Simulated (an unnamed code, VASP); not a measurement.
# Cross-check of Al31O48 (V_Al) between VASP and the unnamed code, part 2 of 2

One calculation is typed for both programs; each brings its own data sets. How far apart do they land? The cell is taken from a series of runs on this material, whose earlier steps may have relaxed, scaled, displaced or heated it; both programs get it as it stands.

VASP 6.6.1 and the unnamed code.

So far: Starting point; the unnamed code: single point, r2SCAN.

### Step 3. VASP: single point, r2SCAN

Level of this step: r2SCAN, spin-polarised from a ferromagnetic start; plane waves and PAW (Al, O) (VASP).

The same cell, functional, mesh and smearing now go to VASP, with its own data sets.

Lines of VASP's logs that name or quote its potential files are left out.

INCAR

```
SYSTEM = Al31O48
PREC = Accurate
ENCUT = 580
EDIFF = 1E-06
NELM = 200
ISMEAR = -1
SIGMA = 0.01
LREAL = Auto
ALGO = Normal
METAGGA = R2SCAN
LASPH = .TRUE.
NELECT = 383
NBANDS = 248
ISPIN = 2
MAGMOM = -0 -0 -0 -0 -0 0 -0 -0 -0 0 -0 -0 -0 -0 -0 -0 -0 0 -0 -0 -0 -0 -0 -0 -0 -0 -0 0 -0 -0 -0 0 0 0 0 0 0 0 0 0 0.03 0.01 0.18 0.03 0.18 0 0 0 0.01 0.01 0 0 0.01 0 0.01 0 0.01 0.03 0 0.18 0 0 0 0.01 0.01 0.01 0 0.01 0.01 0.01 0 0 0 0 0.05 0 0 0.04 0.04
LORBIT = 11
LWAVE = .FALSE.
LCHARG = .FALSE.
ISIF = 2
ISYM = 0
NUPDOWN = 1
GGA_COMPAT = .FALSE.
LMIXTAU = .TRUE.
NCORE = 2
```

POSCAR

```
Al31O48
1.0
    4.7738674274      2.7561936443      8.6765380597
   -4.7738674274      2.7561936443      8.6765380597
    0.0000000000     -5.5123872885      8.6765380597
Al O
31 48
Direct
    0.3315367851      0.3317494139      0.3314948824
    0.0740939997      0.0742457873      0.0739909750
    0.1758198787      0.1760369086      0.1758003933
    0.3241814876      0.3246927808      0.8214239275
    0.4241721197      0.4268332074      0.9280311339
    0.0760630428      0.0742794691      0.5728384485
    0.1743104163      0.1758480642      0.6764486413
    0.3245969339      0.8215967728      0.3240233209
    0.4266237864      0.9282821255      0.4240901516
    0.0740556940      0.5731148099      0.0759854937
    0.1756605119      0.6767054045      0.1742514868
    0.3255925900      0.8241169682      0.8234147692
    0.4289662972      0.9243131564      0.9242994763
    0.0913186104      0.5669304696      0.5646736835
    0.1760547380      0.6743679394      0.6771947360
    0.8213611382      0.3243158079      0.3245382650
    0.9280830337      0.4243657513      0.4265384120
    0.5729169689      0.0762580399      0.0739968461
    0.6765135684      0.1745086768      0.1756025510
    0.8234763715      0.3258062878      0.8238378840
    0.9243589113      0.4290759933      0.9241126531
    0.5647576004      0.0916427225      0.5665999463
    0.6773491354      0.1761874845      0.6740079570
    0.8239103883      0.8236725997      0.3255413040
    0.9241422863      0.9245875260      0.4288545384
    0.5666460366      0.5649801329      0.0913868552
    0.6740719104      0.6775022126      0.1759588412
    0.8243524994      0.8245204476      0.8242711490
    0.9260496603      0.9262595967      0.9259855955
    0.5737574415      0.5739305578      0.5736806914
    0.6773739931      0.6775946101      0.6773321083
    0.2223319337      0.0276785481      0.3741588457
    0.4724486252      0.1254281516      0.2765796762
    0.0274905264      0.3744262604      0.2222458000
    0.3742136349      0.2225273587      0.0274406481
    0.1252322626      0.2768436732      0.4723730856
    0.2766381352      0.4726440336      0.1251669176
    0.2209554548      0.0272147848      0.8759891981
    0.4711013529      0.1250875572      0.7791618154
    0.0269572564      0.3755004807      0.7222035205
    0.3694929896      0.2092681245      0.5332994283
    0.1235530188      0.2784128725      0.9730742271
    0.2626762657      0.4768533878      0.6406114745
    0.2090596358      0.5335554974      0.3694527723
    0.4766691828      0.6408026564      0.2627039036
    0.0270242975      0.8762550522      0.2208889100
    0.3752997858      0.7224710575      0.0268820208
    0.1249434117      0.7793785157      0.4710134624
    0.2782255202      0.9733598313      0.1234598325
    0.2215141785      0.5301318578      0.8776557265
    0.4727224819      0.6249579473      0.7779544739
    0.0285672699      0.8750564268      0.7223711878
    0.3754981089      0.7223653566      0.5272412573
    0.1246025305      0.7795863508      0.9716688536
    0.2762548803      0.9669463168      0.6268669675
    0.7222866144      0.0271505636      0.3752366455
    0.9731650162      0.1237392902      0.2781426883
    0.5333490725      0.3697078310      0.2089977087
    0.8760744718      0.2211379197      0.0269561180
    0.6405950376      0.2629161210      0.4766733060
    0.7792069178      0.4712590114      0.1248634745
    0.7224479761      0.0287492215      0.8747934286
    0.9717358383      0.1248084761      0.7793241167
    0.5273116185      0.3756742644      0.7221150349
    0.8777786841      0.2217029598      0.5298524847
    0.6269367603      0.2764604603      0.9666857099
    0.7780174636      0.4729250158      0.6246872012
    0.7221726653      0.5275055433      0.3754229354
    0.9667335487      0.6271431061      0.2761822565
    0.5299390808      0.8779615966      0.2214238729
    0.8748665528      0.7226248996      0.0284651904
    0.6247577940      0.7782165589      0.4726559674
    0.7793917572      0.9719355385      0.1245424640
    0.7204666625      0.5282163283      0.8771566258
    0.9684320350      0.6273220499      0.7803913508
    0.5280342008      0.8774270631      0.7203843710
    0.8772134783      0.7206623427      0.5279527944
    0.6272542973      0.7806529621      0.9682431475
    0.7805913747      0.9684585368      0.6271498728
```

KPOINTS

```
Points of the shifted mesh
1
Reciprocal
 0.2500000000  0.2500000000  0.2500000000 1
```

PAW data sets: Al and O (PBE family, release 64).

Launch:

```
mpirun -np 8 vasp_std
```

Numbers of over 12 decimals in the logs are rounded to 6 here.

Log:

```text
[banner, memory and clock lines left out]
running    8 mpi-ranks, on    1 nodes
[...]
|                                                                             |
|               ----> ADVICE to this user running VASP <----                  |
|                                                                             |
|     You enforced a specific xc type in the INCAR file but a different       |
|     [... a line on the potential file left out ...]
|     I HOPE YOU KNOW WHAT YOU ARE DOING!                                     |
|                                                                             |

 LDA part: xc-table for (None), standard interpolation
 POSCAR, INCAR and KPOINTS ok, starting setup
[...]
entering main loop
       N       E                     dE             d eps       ncg     rms          rms(c)
DAV:   1     0.208246808192E+04    0.20825E+04   -0.22373E+05   992   0.166E+03
DAV:   2    -0.749627042341E+03   -0.28321E+04   -0.27640E+04  1176   0.349E+02
DAV:   3    -0.910681243070E+03   -0.16105E+03   -0.16013E+03  1200   0.860E+01
DAV:   4    -0.912626899100E+03   -0.19457E+01   -0.19408E+01  1168   0.103E+01
DAV:   5    -0.912660401746E+03   -0.33503E-01   -0.33472E-01  1176   0.129E+00BRMIX: very serious problems
 the old and the new charge density differ
 old charge density:   381.00000 new  383.00000
    0.500E+01
DAV:   6    -0.783253861099E+03    0.12941E+03   -0.18651E+02  1136   0.251E+01    0.196E+01
DAV:   7    -0.738230467374E+03    0.45023E+02   -0.17044E+01  1136   0.114E+01    0.117E+01
DAV:   8    -0.793783812559E+03   -0.55553E+02   -0.22367E+01  1048   0.107E+01    0.949E+00
DAV:   9    -0.758222696018E+03    0.35561E+02   -0.35657E+00  1072   0.567E+00    0.520E+00
[...]
DAV:  27    -0.738318735961E+03   -0.61519E-05   -0.24680E-06   696   0.393E-03    0.416E-03
DAV:  28    -0.738318737530E+03   -0.15689E-05   -0.64505E-07   672   0.270E-03    0.250E-03
DAV:  29    -0.738318738054E+03   -0.52415E-06   -0.12893E-07   592   0.782E-04
   1 F= -.73831874E+03 E0= -.73831500E+03  d E =-.747001E-02  mag=     1.0000
```

Parts of OUTCAR (step 3):

```text
  FREE ENERGIE OF THE ION-ELECTRON SYSTEM (eV)
  ---------------------------------------------------
  free  energy   TOTEN  =      -738.3187380538 eV

  energy  without entropy=     -738.3112680466  energy(sigma->0) =     -738.31500305

 magnetization (x)
# of ion       s       p       d       tot
------------------------------------------
    1       -0.000  -0.001   0.000  -0.001
    2       -0.000  -0.000   0.000  -0.000
    3       -0.000  -0.000   0.000  -0.000
    4       -0.001  -0.001   0.000  -0.002
    5       -0.000  -0.000   0.000  -0.000
    6       -0.000   0.000   0.000   0.000
    7       -0.000  -0.000   0.000  -0.000
    8       -0.001  -0.001   0.000  -0.002
    9       -0.000  -0.000   0.000  -0.000
   10       -0.000   0.000   0.000   0.000
   11       -0.000  -0.000   0.000  -0.000
   12       -0.000  -0.000   0.000  -0.000
   13       -0.000  -0.000   0.000  -0.000
[...]
--------------------------------------------------
tot          0.008   0.859   0.000   0.866
```

The run ends at a pressure of 3.65 GPa, with forces up to 0.14 eV/Å.

### Step 4. Differences

Known differences besides the potentials themselves: VASP starts from the moments at which the unnamed code ended; VASP keeps PBE cores, the unnamed code makes them for the functional; the cutoff is 500 eV in the unnamed code and 580 eV in VASP (PREC = Accurate, projectors in real space); site moments are counted in spheres of each program's own size. Total energies have different zeros and are not compared.

Both answers:

```
                             quantity  unnamed  VASP  difference
total moment, fixed by the input (μB)    1.00  1.00        0.00
                   moment on O43 (μB)    0.18  0.19        0.00
                   moment on O45 (μB)    0.18  0.18        0.00
                   moment on O60 (μB)    0.18  0.18        0.00
```

Forces on 10 of the 79 atoms, those with the largest forces and the largest differences (eV/Å; atoms numbered as in POSCAR):

```
atom         unnamed x, y, z            VASP x, y, z
 Al1     0.000, 0.000, 0.153     0.001, 0.000, 0.144
 Al7     0.044, 0.089, 0.010    0.034, 0.074, -0.012
Al11    0.054, -0.084, 0.008   0.046, -0.067, -0.014
Al14    0.045, 0.099, -0.099    0.033, 0.088, -0.081
Al19   -0.099, -0.005, 0.008  -0.080, -0.006, -0.014
Al22  -0.109, -0.012, -0.100  -0.094, -0.016, -0.083
Al26   0.067, -0.089, -0.100   0.063, -0.074, -0.082
 O43   -0.030, -0.080, 0.063   -0.045, -0.085, 0.054
 O45    -0.054, 0.072, 0.061    -0.051, 0.089, 0.053
 O60     0.088, 0.013, 0.062     0.101, 0.002, 0.053
```

The forces differ by 10 meV/Å r.m.s., which is 29.6 % of the r.m.s. force of 0.035 eV/Å (both taken over all components). The cell carries a charge of -2 e against a uniform background, so its pressure also hangs on how the neutralising background is counted, and in a defect's cell a gap may be the spacing between its levels.

### Step 5. Outcome

| Item | Value |
| --- | --- |
| r.m.s. force difference (single point, r2SCAN) | 10 meV/Å |

**Reading.** The r.m.s. force difference is 10 meV/Å (single point, r2SCAN), within the 12 meV/Å picked in this series as the mark of a large difference. Such differences can come from data sets, numerical settings and the points named under the comparisons, not from the functional's error against experiment.

[Lines on the potential files, build, host, timing and source positions are cut from VASP's logs without a mark.]

[Logs are printed without paths, hosts, clocks, repeated set-up lines and the standing remarks that a program may print on its own settings, such as how far it seeks lower states.]

[Hosts, paths, dates, database ids (printed as entryN), source tags and the programs' standing remarks are cut or masked in the printed files.]

[VASP runs that did not converge can be left out without a line of their own.]
